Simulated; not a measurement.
# LiIn: computed properties

Computed with an electronic-structure code, DFT PBEsol, scalar-relativistic, plane waves, PAW.

Settings: cutoff 420 eV, Γ-centred mesh 12×12×12 on the computed 4-atom cell, Gaussian smearing of 0.10 eV; no spin polarisation.

The structure is relaxed at this level of theory with its symmetry kept. Whether it is the stable form of this composition wasn't checked.

```
Li In
1.0
     0.00000    3.38797    3.38797
     3.38797    0.00000    3.38797
     3.38797    3.38797    0.00000
Li In
2 2
Direct
  0.00000 0.00000 0.00000
  0.25000 0.25000 0.25000
  0.50000 0.50000 0.50000
  0.75000 0.75000 0.75000
```

- Space group: Fd-3m (No. 227)
- Volume per atom: 19.44 Å³
- Formation energy from the elements' standard states (uncorrected): -0.303 eV/atom
- Kohn–Sham band gap: none (metal)
- Density of states at the Fermi level: 0.65 states/eV per cell
- Löwdin character within 0.5 eV of the Fermi level: In 5p 41 %, In 5s 31 %, Li 2s 20 %, unprojected 9 %
- Bulk modulus: 39 GPa
- Its pressure derivative: 5.0
- Bader charges (e): Li (2 in the cell) 0.84, In (2 in the cell) -0.84

Cost: 11 of the runs behind this needed 2.1 to 54 s of wall time each (median 7.2 s), on one thread of Arm Neoverse V1 (where recorded). Among them: PBEsol single point (8 runs), 6.3 to 54 s each; PBEsol cell relaxation, 24 s. This isn't a like-for-like benchmark. Some hosts were shared, and the program was a development build.
